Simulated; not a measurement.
A plane-wave DFT run (scalar-relativistic PAW potentials unless the input names others): input and command.

```yaml
crystal:
  lattice:
    - [3.1408770487, 0.0, 0.0]
    - [0.0, 3.1408770487, 0.0]
    - [0.0, 0.0, 4.42383794]
  atoms:
    - { symbol: Al, position: [0.5422119425, 0.5422119425, 0.5] }
    - { symbol: Ga, position: [-0.0229996091, -0.0229996091, 0.0] }
    - { symbol: "N", position: [0.4975592743, 0.0356140385, 0.73826481] }
    - { symbol: "N", position: [0.0356140385, 0.4975592743, 0.26173519] }
basis:
  ecutwfc: 420
  ecutrho_ratio: 2
kpoints:
  mp_grid: { grid: [8, 8, 6] }
hamiltonian:
  xc: lda
scf:
  occupations: { method: gaussian, width: 0.05 }
  max_iter: 100
output:
  forces: true
  eigenvalues: true
  stress: true
```

```bash
dft run input.yaml --threads 2 --pin off --max-ram 5120MiB --backend cpu --events-out ev --progress --plain --runs-dir out
```

Abridged log:
```
Pseudopotentials: kind: paw
Pseudopotential: Al, paw, valence charge 3, recommended cutoff 420 eV (normal)
Pseudopotential: Ga, paw, valence charge 13, recommended cutoff 420 eV (normal)
Pseudopotential: N, paw, valence charge 5, recommended cutoff 420 eV (normal)
Functional definition: SPW92
Crystal: 4 atoms, lattice volume = 43.642 Å³
Basis set: ecut = 420 eV, 855 PW (Γ)
Bands: 17, of which v1, the nominal top of the filled ones, is band 13 counted from 1 (12 counted from 0)
Symmetry: 2 space group operations
Space group: C2 (ITA 5), of the structure as read, at distance tolerance 3.5e-5 Å
k-points: 114 of 384 (time reversal used)
Initial density: superposition of atomic densities (neutral atoms: chi_scale 0, normalization atom), corrected by the library's trained network
Initial wavefunctions: pseudopotential atomic-orbital guess
Functional: x = slater, c = lda
SCF iter   1: F=—  HF=-4971.663817 eV  |F-HF|=—  |Δ(HF+E_count)|=         —  Δρ=1.16e-2  dr2=5.91e-2  ethr=1.77e-3  ⟨swp⟩=5.3  Hψ=9651  notcnv=0
SCF iter   2: F=—  HF=-4971.647319 eV  |F-HF|=—  |Δ(HF+E_count)|=   1.65e-2  Δρ=3.02e-3  dr2=2.68e-3  ethr=2.27e-4  ⟨swp⟩=2.7  Hψ=3890  notcnv=0
SCF iter   3: F=—  HF=-4971.646453 eV  |F-HF|=—  |Δ(HF+E_count)|=   8.66e-4  Δρ=1.13e-3  dr2=1.92e-4  ethr=1.03e-5  ⟨swp⟩=2.7  Hψ=3057  notcnv=0
SCF iter   4: F=—  HF=-4971.646398 eV  |F-HF|=—  |Δ(HF+E_count)|=   5.44e-5  Δρ=2.11e-4  dr2=1.95e-5  ethr=7.40e-7  ⟨swp⟩=2.7  Hψ=3306  notcnv=0
SCF iter   5: F=—  HF=-4971.646377 eV  |F-HF|=—  |Δ(HF+E_count)|=   2.14e-5  Δρ=3.49e-5  dr2=3.07e-7  ethr=7.48e-8  ⟨swp⟩=2.0  Hψ=3409  notcnv=0
SCF iter   6: F=-4971.646377 eV  HF=-4971.646377 eV  |F-HF|=9.76e-9  |Δ(HF+E_count)|=   2.33e-8  Δρ=4.67e-6  dr2=1.38e-8  ethr=3.85e-10  ⟨swp⟩=5.0  Hψ=8903  notcnv=0
SCF 1 converged in 6 iterations: F = -4971.646377 eV  dr2 = 1.38e-8
SCF converged after 6 iterations
Free energy (F): -4971.646377 eV
Harris-Foulkes:  -4971.646377 eV  (|F-HF|=9.76e-9)
Internal energy: -4971.646377 eV  (E = F + TS)
E sigma→0 (E₀):  -4971.646377 eV
Fermi energy:    9.465558 eV
--- Forces (eV/Å), atoms counted from 1 ---
  atom   1  Al    -0.85646482    -0.85646482     0.00000000
  atom   2  Ga     1.17355923     1.17355923     0.00000000
  atom   3  N      0.05920277    -0.37640952     0.15696227
  atom   4  N     -0.37640952     0.05920277    -0.15696227
--- Stress (GPa, compression-positive) ---
       -5.431489      -0.544520       1.273351
       -0.544520      -5.431489      -1.273351
        1.273350      -1.273350      -3.145815
  P = ⅓ Tr σ = -4.6696 GPa (-46.696 kbar)
```

What should be changed?

The fault is a density cutoff too low for products of the waves, which reach up to 4 times the waves' cutoff (basis.ecutrho_ratio: not typed → 2, the first being the value of the sound run). Setting it back cures it. The log, from which this was withheld above, says: «Warning: basis.ecutrho_ratio = 2 (ecutrho = 840 eV) is below the records' recommended 1680 eV» «settings of this run that can trade accuracy for cost: basis.ecutrho_ratio < 4. Do not mix this run's numbers with those of runs without the same settings; the input reference describes each key» The run converged all the same, with an energy at zero smearing 4.24 meV/atom below the reference's, pressure -4.67 GPa, largest force 1.660 eV/Å, gap on the mesh 2.74 eV, so convergence alone doesn't show that an input is right. A reference run from the same start on usual settings converged with pressure -5.12 GPa, largest force 1.658 eV/Å, gap on the mesh 2.74 eV.

It took 3.1 s on 2 threads of Arm Neoverse V2 (shared host), peak memory 0.36 GiB.